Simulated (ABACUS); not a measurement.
# MnBr2 under changes of volume

One of the cells (26.075 Å³/atom); the others are scaled copies at fixed shape and fractional positions:

```
Br Mn
1.0
     3.82000    0.00000    0.00000
    -1.91000    3.30822    0.00000
     0.00000    0.00000    6.19000
Br Mn
2 1
Direct
  0.66667 0.33333 0.75000
  0.33333 0.66667 0.25000
  0.00000 0.00000 0.00000
```

```yaml
Program: ABACUS 3.10.1
Functional: PBEsol
Potentials_or_basis: PseudoDojo NC SR 0.4.1 PBEsol standard
Cutoff: 1320 eV
Density_cutoff: 5279 eV
Basis: plane waves
k_mesh: 8 × 8 × 5
Occupations: fermi-dirac, width 0.05 eV
Spin: collinear spin, ferromagnetic start
Starting_moments: "[0.0, 0.0, 4.0] μB"
```

```csv
volume (Å³/atom),energy over the lowest point (meV/atom),pressure (GPa),gap on the mesh (eV),largest force (eV/Å)
24.511,3.26,1.6,1.20,0.038
25.032,0.00,0.5,1.28,0.165
25.554,0.08,-0.5,1.37,0.281
26.075,3.14,-1.4,1.45,0.390
26.597,8.86,-2.1,1.52,0.490
27.118,?,?,?,?
27.640,27.17,-3.4,1.65,0.667
```

What does the run at 27.118 Å³/atom give?

Energy over the lowest point 16.96 meV/atom; pressure -2.8 GPa; gap on the mesh 1.59 eV; largest force 0.582 eV/Å.

Worked out: A Birch-Murnaghan fit of order 3 (a polynomial in V^(-2/3)) to the other rows has its minimum at 25.28 Å³/atom with B0 = V·E''(V) = 47 GPa and B' = 4.5 at fixed shape and positions, which overstates the stiffness. It gives 16.95 meV/atom at 27.118 Å³/atom, against the run's 16.96, and -dE/dV = -2.8 GPa, against -2.8. A straight line through the other rows of the gap, of slope 3.78 eV per unit of ln V, gives 1.59 eV, against the run's 1.59.

Energies are extrapolated to zero smearing.

Caveats: an odd mesh through Γ misses points on the zone boundary, where band edges often lie; the cell's inner coordinates are idealised or old, which leaves forces on the atoms; this functional lacks dispersion, which binds the layers, so the pressure and a relaxed spacing across them are unreliable. Spin-orbit coupling on Br is left out.

Time and hardware: 7 timed runs behind this (PBEsol equation of state; inputs of 3 atoms) took 26 to 29 s of wall time each (median 28 s), on 4 MPI ranks of AMD EPYC 9R45 (Zen 5). Launch command: `OMP_NUM_THREADS=1 mpirun -np 4 abacus > log`. The hosts were shared, so the times are rough.
